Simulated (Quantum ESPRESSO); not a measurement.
Mn3Si:

```
Mn Si
1.0
     0.00000    2.86100    2.86100
     2.86100    0.00000    2.86100
     2.86100    2.86100    0.00000
Mn Si
3 1
Direct
  0.75000 0.75000 0.75000
  0.25000 0.25000 0.25000
  0.50000 0.50000 0.50000
  0.00000 0.00000 0.00000
```

Program: Quantum ESPRESSO 7.5. Alike in all runs: spin collinear, ferromagnetic start; cell as given; cutoff (eV) 612; smearing fermi-dirac 0.05 eV.

Order these runs on this cell by their pressure, lowest first.
A. level PBEsol+U; potentials or basis GBRV 1.5 PBEsol; U Mn d U = 1 eV; k mesh 7 × 7 × 7; hubbard projectors ortho-atomic; dos occupations tetrahedra_opt
B. level PBEsol; potentials or basis GBRV 1.5 PBEsol; k mesh 7 × 7 × 7; hubbard projectors ortho-atomic; dos occupations tetrahedra_opt
C. level LDA; potentials or basis GBRV 1.5 LDA; k mesh 6 × 6 × 6; form of the LDA correlation PZ81; k mesh for the Wannier functions 5 × 5 × 5
D. level PBEsol+U; potentials or basis GBRV 1.5 PBEsol; U Mn d U = 6 eV; k mesh 7 × 7 × 7; hubbard projectors ortho-atomic; dos occupations tetrahedra_opt
E. level PBEsol+U; potentials or basis GBRV 1.5 PBEsol; U Mn d U = 4 eV; k mesh 7 × 7 × 7; hubbard projectors ortho-atomic; dos occupations tetrahedra_opt

C (-23.6 GPa), B (-15.8 GPa), A (-0.6 GPa), E (36.9 GPa), D (49.8 GPa).

Caveats: the U is typed as a test and isn't derived for this compound (some runs); the pressure on the cell as given is tens of GPa (some runs); so large a pressure means that the cell lies far from this level's equilibrium, or that cutoff or potentials fall short (some runs); the Wannier minimisation didn't converge (some runs).

Not every run made on this cell is shown here.

Time and hardware: 5 timed runs behind this (inputs of 4 atoms) needed 1.9 to 20 min of wall time each (median 2.2 min), on 1 to 2 threads or MPI ranks of Arm Neoverse V2. The hosts were shared, so the times are rough.
